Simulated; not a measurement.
VPO₅: 51V NMR of the central transition

Cell: a Materials Project structure (computed, not necessarily an observed phase).

```cif
data_VPO5
_symmetry_space_group_name_H-M 'C2/c'
_symmetry_Int_Tables_number 15
_cell_length_a 7.0508
_cell_length_b 7.6399
_cell_length_c 7.0653
_cell_angle_alpha 90.000
_cell_angle_beta 117.247
_cell_angle_gamma 90.000
loop_
_atom_site_label
_atom_site_type_symbol
_atom_site_symmetry_multiplicity
_atom_site_Wyckoff_symbol
_atom_site_fract_x
_atom_site_fract_y
_atom_site_fract_z
V V 4 a 0.0000 0.0000 0.5000
P P 4 e 0.5000 0.1429 0.2500
O5 O 8 f 0.5295 0.2596 0.0850
O7 O 8 f 0.3057 0.9764 0.6337
O13 O 4 e 0.5000 0.4419 0.7500
```

One atom of each set is listed; the run and its k-mesh use a cell of 14 atoms with edges of 5.20, 5.20, 7.07 Å.

All values are calculated (DFT, r2SCAN, plane waves and PAW, scalar-relativistic, 500 eV cutoff, Γ-centred 4×4×4 k-points, Fermi–Dirac smearing 0.02 eV), not measured.

51V has I = 7/2 and Q = -52.00 mb (Pyykkö 2018); at 35.2 T its Larmor frequency is ν₀ = 394.7 MHz. Only the quadrupole interaction is simulated: positions count from each site's isotropic chemical shift, and J coupling is left out, as are shift anisotropy and dipolar coupling, which fast spinning averages.

Question: Give C_Q, η, the quadrupolar product P_Q = |C_Q|(1 + η²/3)^½, the second-order isotropic shift and the breadth of the pattern (fast magic-angle spinning) for each V site.

Answer: 

```
site         first shell  C_Q (MHz)     η  P_Q (MHz)  δ_QIS (ppm)  breadth (kHz)
   V  6 O at 1.82–1.92 Å       10.4  0.27       10.5        -1.82           1.64
```

δ_QIS = −(ν_Q²/30ν₀²)[I(I+1) − 3/4](1 + η²/3) × 10⁶ ppm with ν_Q = 3|C_Q|/[2I(2I−1)]; it falls as 1/B₀² in ppm, and the breadth as 1/B₀ in kHz.

At this cell the r2SCAN pressure is -8 GPa, so with r2SCAN the cell would shrink if it were relaxed. The entry's cell may itself be off. The largest force is 0.4 eV/Å, so the atoms aren't at the calculated equilibrium and relaxing them would move these values.

Hardware: 1 thread of Arm Neoverse V2 (aarch64; 8 cores open to the job, memory cap 2.5 GiB, no GPU), a shared host with a load of 0.6 a core. Wall time 45 s, CPU time 45 s, peak memory 0.89 GiB.
